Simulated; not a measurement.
Input, command and steps of a relaxation.

```yaml
crystal:
  lattice:
    - [2.9806255299, 0.0, 0.0]
    - [0.0, 4.8310620428, 0.0]
    - [0.0, 0.0, 3.914422445]
  atoms:
    - { symbol: B, position: [0.0, 0.800504005, 0.3623015526] }
    - { symbol: B, position: [0.0, 0.199495995, 0.3623015526] }
    - { symbol: B, position: [0.5, 0.300504005, 0.6376984474] }
    - { symbol: B, position: [0.5, 0.699495995, 0.6376984474] }
    - { symbol: Ru, position: [0.0, 0.0, 0.8481786521] }
    - { symbol: Ru, position: [0.5, 0.5, 0.1518213479] }
basis:
  ecutwfc: 420
kpoints:
  mp_grid: { grid: [12, 8, 10] }
hamiltonian:
  xc: pbesol
scf:
  occupations: { method: gaussian, width: 0.1 }
output:
  forces: true
  stress: true
  eigenvalues: true
relax:
  adjacent_minimum: "off"
  f_tol: 0.008
  max_steps: 40
  cell: { stress_tol: 0.015, fix: [a, b, gamma] }
```

```bash
dft run input.yaml --threads 1 --pin off --max-ram 2560MiB --backend cpu --events-out ev --progress --plain --runs-dir out
```

These are results of an electronic-structure code, DFT PBEsol, scalar-relativistic, plane waves, PAW, not measurements.

Of 8 frames 7 are shown, positions in Å and forces in eV/Å; the SCF threshold varies from step to step. Steps run on the plane waves of an earlier cell, with a Pulay correction in the pressure. The basis is chosen afresh for the last frame, the zero of the energies, and at times for earlier ones too; energy and pressure can step there, also at an unchanged geometry. Where two frames share a geometry here, they differ by under 2 meV/atom and 0.3 GPa.

```xyz
6
Lattice="2.9806 0.0000 0.0000 0.0000 4.8311 0.0000 0.0000 0.0000 3.9144" Properties=species:S:1:pos:R:3:forces:R:3 pbc="T T T" step=1 free_energy_over_end_meV_per_atom=2.62 pressure_GPa=-12.64
B     0.0000    3.8673    1.4182    0.0000   -0.1740   -0.0195
B     0.0000    0.9638    1.4182    0.0000    0.1740   -0.0195
B     1.4903    1.4518    2.4962    0.0000   -0.1740    0.0195
B     1.4903    3.3793    2.4962    0.0000    0.1740    0.0195
Ru    0.0000    0.0000    3.3201    0.0000    0.0000    0.0894
Ru    1.4903    2.4155    0.5943    0.0000    0.0000   -0.0894
6
Lattice="2.9806 0.0000 0.0000 0.0000 4.8311 0.0000 0.0000 0.0000 3.9507" Properties=species:S:1:pos:R:3:forces:R:3 pbc="T T T" step=2 free_energy_over_end_meV_per_atom=0.43 pressure_GPa=-15.69
B     0.0000    3.8649    1.4339    0.0000   -0.0940   -0.0421
B     0.0000    0.9661    1.4339    0.0000    0.0940   -0.0421
B     1.4903    1.4494    2.5168    0.0000   -0.0940    0.0421
B     1.4903    3.3817    2.5168    0.0000    0.0940    0.0421
Ru    0.0000    0.0000    3.3510    0.0000    0.0000   -0.0199
Ru    1.4903    2.4155    0.5997    0.0000    0.0000    0.0199
6
Lattice="2.9806 0.0000 0.0000 0.0000 4.8311 0.0000 0.0000 0.0000 3.9526" Properties=species:S:1:pos:R:3:forces:R:3 pbc="T T T" step=3 free_energy_over_end_meV_per_atom=0.24 pressure_GPa=-15.79
B     0.0000    3.8621    1.4329    0.0000   -0.0606   -0.0160
B     0.0000    0.9690    1.4329    0.0000    0.0606   -0.0160
B     1.4903    1.4465    2.5196    0.0000   -0.0606    0.0160
B     1.4903    3.3845    2.5196    0.0000    0.0606    0.0160
Ru    0.0000    0.0000    3.3512    0.0000    0.0000    0.0034
Ru    1.4903    2.4155    0.6014    0.0000    0.0000   -0.0034
6
Lattice="2.9806 0.0000 0.0000 0.0000 4.8311 0.0000 0.0000 0.0000 3.9498" Properties=species:S:1:pos:R:3:forces:R:3 pbc="T T T" step=4 free_energy_over_end_meV_per_atom=0.10 pressure_GPa=-15.61
B     0.0000    3.8548    1.4322    0.0000    0.0023   -0.0081
B     0.0000    0.9763    1.4322    0.0000   -0.0023   -0.0081
B     1.4903    1.4393    2.5176    0.0000    0.0023    0.0081
B     1.4903    3.3918    2.5176    0.0000   -0.0023    0.0081
Ru    0.0000    0.0000    3.3502    0.0000    0.0000   -0.0122
Ru    1.4903    2.4155    0.5996    0.0000    0.0000    0.0122
6
Lattice="2.9806 0.0000 0.0000 0.0000 4.8311 0.0000 0.0000 0.0000 3.9493" Properties=species:S:1:pos:R:3:forces:R:3 pbc="T T T" step=5 free_energy_over_end_meV_per_atom=0.09 pressure_GPa=-15.55
B     0.0000    3.8551    1.4312    0.0000    0.0006    0.0027
B     0.0000    0.9760    1.4312    0.0000   -0.0006    0.0027
B     1.4903    1.4395    2.5182    0.0000    0.0006   -0.0027
B     1.4903    3.3915    2.5182    0.0000   -0.0006   -0.0027
Ru    0.0000    0.0000    3.3490    0.0000    0.0000    0.0040
Ru    1.4903    2.4155    0.6003    0.0000    0.0000   -0.0040
6
Lattice="2.9806 0.0000 0.0000 0.0000 4.8311 0.0000 0.0000 0.0000 3.9493" Properties=species:S:1:pos:R:3:forces:R:3 pbc="T T T" step=6 free_energy_over_end_meV_per_atom=0.00 pressure_GPa=-15.54
B     0.0000    3.8551    1.4312    0.0000    0.0007    0.0028
B     0.0000    0.9760    1.4312    0.0000   -0.0007    0.0028
B     1.4903    1.4395    2.5182    0.0000    0.0007   -0.0028
B     1.4903    3.3915    2.5182    0.0000   -0.0007   -0.0028
Ru    0.0000    0.0000    3.3490    0.0000    0.0000    0.0039
Ru    1.4903    2.4155    0.6003    0.0000    0.0000   -0.0039
6
Lattice="2.9806 0.0000 0.0000 0.0000 4.8311 0.0000 0.0000 0.0000 3.9495" Properties=species:S:1:pos:R:3:forces:R:3 pbc="T T T" step=8 free_energy_over_end_meV_per_atom=0.00 pressure_GPa=-15.56
B     0.0000    3.8551    1.4314    0.0000    0.0000    0.0000
B     0.0000    0.9759    1.4314    0.0000    0.0000    0.0000
B     1.4903    1.4396    2.5180    0.0000    0.0000    0.0000
B     1.4903    3.3915    2.5180    0.0000    0.0000    0.0000
Ru    0.0000    0.0000    3.3493    0.0000    0.0000    0.0000
Ru    1.4903    2.4155    0.6002    0.0000    0.0000    0.0000
```

The run took 91 s on 1 thread of Intel(R) Xeon(R) Platinum 8488C (Sapphire Rapids) (shared host), peak memory 0.68 GiB.